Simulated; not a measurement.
Input, command and steps of a relaxation.

```yaml
crystal:
  lattice:
    - [6.9740676418, 0.0, 0.049958216]
    - [0.0, 4.3895773991, 0.0]
    - [-2.2817877937, 0.0, 7.2205721582]
  atoms:
    - { symbol: Sr, position: [0.0, 0.1747270089, 0.25] }
    - { symbol: Sr, position: [0.0, 0.8252729911, 0.75] }
    - { symbol: Sr, position: [0.5, 0.6747270089, 0.25] }
    - { symbol: Sr, position: [0.5, 0.3252729911, 0.75] }
    - { symbol: C, position: [0.7767265569, 0.6464262667, 0.0590101931] }
    - { symbol: C, position: [0.2232734431, 0.6464262667, 0.4409898069] }
    - { symbol: C, position: [0.2232734431, 0.3535737333, 0.9409898069] }
    - { symbol: C, position: [0.7767265569, 0.3535737333, 0.5590101931] }
    - { symbol: C, position: [0.2767265569, 0.1464262667, 0.0590101931] }
    - { symbol: C, position: [0.7232734431, 0.1464262667, 0.4409898069] }
    - { symbol: C, position: [0.7232734431, 0.8535737333, 0.9409898069] }
    - { symbol: C, position: [0.2767265569, 0.8535737333, 0.5590101931] }
basis:
  ecutwfc: 420
kpoints:
  mp_grid: { grid: [4, 6, 4] }
hamiltonian:
  xc: pbesol
scf:
  occupations: { method: gaussian, width: 0.02 }
output:
  forces: true
  stress: true
  eigenvalues: true
relax:
  adjacent_minimum: "off"
  f_tol: 0.008
  max_steps: 40
  cell: { stress_tol: 0.015, fix: [c, angles] }
```

```bash
dft run input.yaml --threads 1 --pin off --max-ram 2560MiB --backend cpu --events-out ev --progress --plain --runs-dir out
```

All numbers below come from an electronic-structure code, DFT PBEsol, scalar-relativistic, plane waves, PAW.

Of 9 frames 8 are shown, positions in Å and forces in eV/Å; the SCF threshold varies from step to step. Steps run on the plane waves of an earlier cell, with a Pulay correction in the pressure. The basis is chosen afresh for the last frame, the zero of the energies, and at times for earlier ones too; energy and pressure step there, also at an unchanged geometry.

```xyz
12
Lattice="6.9741 0.0000 0.0500 0.0000 4.3896 0.0000 -2.2818 0.0000 7.2206" Properties=species:S:1:pos:R:3:forces:R:3 pbc="T T T" step=1 free_energy_over_end_meV_per_atom=1.42 pressure_GPa=0.99
Sr   -0.5704    0.7670    1.8051    0.0000    0.0494    0.0000
Sr   -1.7113    3.6226    5.4154    0.0000   -0.0494    0.0000
Sr    2.9166    2.9618    1.8301    0.0000    0.0494    0.0000
Sr    1.7757    1.4278    5.4404    0.0000   -0.0494    0.0000
C     5.2823    2.8375    0.4649    0.0864   -0.3746    0.2783
C     0.5509    2.8375    3.1954   -0.0864   -0.3746   -0.2783
C    -0.5900    1.5520    6.8056   -0.0864    0.3746   -0.2783
C     4.1414    1.5520    4.0752    0.0864    0.3746    0.2783
C     1.7953    0.6427    0.4399    0.0864   -0.3746    0.2783
C     4.0379    0.6427    3.2203   -0.0864   -0.3746   -0.2783
C     2.8970    3.7468    6.8306   -0.0864    0.3746   -0.2783
C     0.6544    3.7468    4.0502    0.0864    0.3746    0.2783
12
Lattice="6.9563 0.0000 0.0471 0.0000 4.4017 0.0000 -2.2790 0.0000 7.2215" Properties=species:S:1:pos:R:3:forces:R:3 pbc="T T T" step=2 free_energy_over_end_meV_per_atom=0.95 pressure_GPa=0.15
Sr   -0.5697    0.7821    1.8054    0.0000   -0.0365    0.0000
Sr   -1.7092    3.6196    5.4161    0.0000    0.0365    0.0000
Sr    2.9084    2.9829    1.8289    0.0000   -0.0365    0.0000
Sr    1.7690    1.4188    5.4397    0.0000    0.0365    0.0000
C     5.2906    2.8135    0.4286   -0.0310    0.2521   -0.1091
C     0.5262    2.8135    3.2292    0.0310    0.2521    0.1091
C    -0.6132    1.5882    6.8400    0.0310   -0.2521    0.1091
C     4.1511    1.5882    4.0393   -0.0310   -0.2521   -0.1091
C     1.8124    0.6126    0.4051   -0.0310    0.2521   -0.1091
C     4.0044    0.6126    3.2528    0.0310    0.2521    0.1091
C     2.8649    3.7891    6.8635    0.0310   -0.2521    0.1091
C     0.6730    3.7891    4.0158   -0.0310   -0.2521   -0.1091
12
Lattice="6.9571 0.0000 0.0472 0.0000 4.4269 0.0000 -2.2791 0.0000 7.2214" Properties=species:S:1:pos:R:3:forces:R:3 pbc="T T T" step=3 free_energy_over_end_meV_per_atom=0.38 pressure_GPa=-0.02
Sr   -0.5698    0.7911    1.8054    0.0000   -0.0101    0.0000
Sr   -1.7093    3.6358    5.4161    0.0000    0.0101    0.0000
Sr    2.9088    3.0046    1.8290    0.0000   -0.0101    0.0000
Sr    1.7692    1.4223    5.4397    0.0000    0.0101    0.0000
C     5.2930    2.8551    0.4537   -0.0190    0.0603   -0.1052
C     0.5245    2.8551    3.2042    0.0190    0.0603    0.1052
C    -0.6150    1.5718    6.8149    0.0190   -0.0603    0.1052
C     4.1535    1.5718    4.0644   -0.0190   -0.0603   -0.1052
C     1.8145    0.6416    0.4301   -0.0190    0.0603   -0.1052
C     4.0031    0.6416    3.2278    0.0190    0.0603    0.1052
C     2.8635    3.7853    6.8386    0.0190   -0.0603    0.1052
C     0.6749    3.7853    4.0408   -0.0190   -0.0603   -0.1052
12
Lattice="6.9555 0.0000 0.0470 0.0000 4.4182 0.0000 -2.2788 0.0000 7.2215" Properties=species:S:1:pos:R:3:forces:R:3 pbc="T T T" step=4 free_energy_over_end_meV_per_atom=0.12 pressure_GPa=0.21
Sr   -0.5697    0.7850    1.8054    0.0000   -0.0044    0.0000
Sr   -1.7091    3.6333    5.4161    0.0000    0.0044    0.0000
Sr    2.9081    2.9941    1.8289    0.0000   -0.0044    0.0000
Sr    1.7686    1.4241    5.4396    0.0000    0.0044    0.0000
C     5.2892    2.8420    0.4454    0.0004   -0.0014   -0.0047
C     0.5269    2.8420    3.2124   -0.0004   -0.0014    0.0047
C    -0.6125    1.5763    6.8231   -0.0004    0.0014    0.0047
C     4.1498    1.5763    4.0561    0.0004    0.0014   -0.0047
C     1.8115    0.6329    0.4219    0.0004   -0.0014   -0.0047
C     4.0047    0.6329    3.2358   -0.0004   -0.0014    0.0047
C     2.8653    3.7854    6.8466   -0.0004    0.0014    0.0047
C     0.6720    3.7854    4.0326    0.0004    0.0014   -0.0047
12
Lattice="6.9461 0.0000 0.0455 0.0000 4.4226 0.0000 -2.2773 0.0000 7.2220" Properties=species:S:1:pos:R:3:forces:R:3 pbc="T T T" step=5 free_energy_over_end_meV_per_atom=0.10 pressure_GPa=0.21
Sr   -0.5693    0.7855    1.8055    0.0000   -0.0014    0.0000
Sr   -1.7080    3.6371    5.4165    0.0000    0.0014    0.0000
Sr    2.9037    2.9968    1.8282    0.0000   -0.0014    0.0000
Sr    1.7651    1.4258    5.4392    0.0000    0.0014    0.0000
C     5.2828    2.8439    0.4426   -0.0008    0.0005   -0.0041
C     0.5247    2.8439    3.2138    0.0008    0.0005    0.0041
C    -0.6140    1.5787    6.8248    0.0008   -0.0005    0.0041
C     4.1441    1.5787    4.0536   -0.0008   -0.0005   -0.0041
C     1.8097    0.6326    0.4199   -0.0008    0.0005   -0.0041
C     3.9977    0.6326    3.2366    0.0008    0.0005    0.0041
C     2.8591    3.7900    6.8476    0.0008   -0.0005    0.0041
C     0.6711    3.7900    4.0309   -0.0008   -0.0005   -0.0041
12
Lattice="6.9478 0.0000 0.0457 0.0000 4.4260 0.0000 -2.2776 0.0000 7.2219" Properties=species:S:1:pos:R:3:forces:R:3 pbc="T T T" step=6 free_energy_over_end_meV_per_atom=0.12 pressure_GPa=0.15
Sr   -0.5694    0.7866    1.8055    0.0000    0.0003    0.0000
Sr   -1.7082    3.6394    5.4164    0.0000   -0.0003    0.0000
Sr    2.9045    2.9996    1.8283    0.0000    0.0003    0.0000
Sr    1.7657    1.4264    5.4393    0.0000   -0.0003    0.0000
C     5.2839    2.8453    0.4415   -0.0010    0.0046   -0.0041
C     0.5251    2.8453    3.2152    0.0010    0.0046    0.0041
C    -0.6137    1.5807    6.8261    0.0010   -0.0046    0.0041
C     4.1451    1.5807    4.0525   -0.0010   -0.0046   -0.0041
C     1.8100    0.6323    0.4187   -0.0010    0.0046   -0.0041
C     3.9990    0.6323    3.2380    0.0010    0.0046    0.0041
C     2.8602    3.7937    6.8490    0.0010   -0.0046    0.0041
C     0.6712    3.7937    4.0296   -0.0010   -0.0046   -0.0041
12
Lattice="6.9478 0.0000 0.0457 0.0000 4.4260 0.0000 -2.2776 0.0000 7.2219" Properties=species:S:1:pos:R:3:forces:R:3 pbc="T T T" step=7 free_energy_over_end_meV_per_atom=0.00 pressure_GPa=0.16
Sr   -0.5694    0.7866    1.8055    0.0000    0.0004    0.0000
Sr   -1.7082    3.6394    5.4164    0.0000   -0.0004    0.0000
Sr    2.9045    2.9996    1.8283    0.0000    0.0004    0.0000
Sr    1.7657    1.4264    5.4393    0.0000   -0.0004    0.0000
C     5.2839    2.8453    0.4415   -0.0011    0.0051   -0.0045
C     0.5251    2.8453    3.2152    0.0011    0.0051    0.0045
C    -0.6137    1.5807    6.8261    0.0011   -0.0051    0.0045
C     4.1451    1.5807    4.0525   -0.0011   -0.0051   -0.0045
C     1.8100    0.6323    0.4187   -0.0011    0.0051   -0.0045
C     3.9990    0.6323    3.2380    0.0011    0.0051    0.0045
C     2.8602    3.7937    6.8490    0.0011   -0.0051    0.0045
C     0.6712    3.7937    4.0296   -0.0011   -0.0051   -0.0045
12
Lattice="6.9463 0.0000 0.0455 0.0000 4.4291 0.0000 -2.2774 0.0000 7.2220" Properties=species:S:1:pos:R:3:forces:R:3 pbc="T T T" step=9 free_energy_over_end_meV_per_atom=0.00 pressure_GPa=0.14
Sr   -0.5693    0.7879    1.8055    0.0000    0.0004    0.0000
Sr   -1.7080    3.6411    5.4165    0.0000   -0.0004    0.0000
Sr    2.9038    3.0025    1.8282    0.0000    0.0004    0.0000
Sr    1.7652    1.4266    5.4392    0.0000   -0.0004    0.0000
C     5.2828    2.8471    0.4407   -0.0004   -0.0005    0.0003
C     0.5249    2.8471    3.2158    0.0004   -0.0005   -0.0003
C    -0.6138    1.5820    6.8268    0.0004    0.0005   -0.0003
C     4.1441    1.5820    4.0517   -0.0004    0.0005    0.0003
C     1.8096    0.6325    0.4179   -0.0004   -0.0005    0.0003
C     3.9980    0.6325    3.2385    0.0004   -0.0005   -0.0003
C     2.8593    3.7966    6.8495    0.0004    0.0005   -0.0003
C     0.6710    3.7966    4.0289   -0.0004    0.0005    0.0003
```

It took 3.1 min on 1 thread of Arm Neoverse V2, with other jobs on the host, peak memory 0.61 GiB.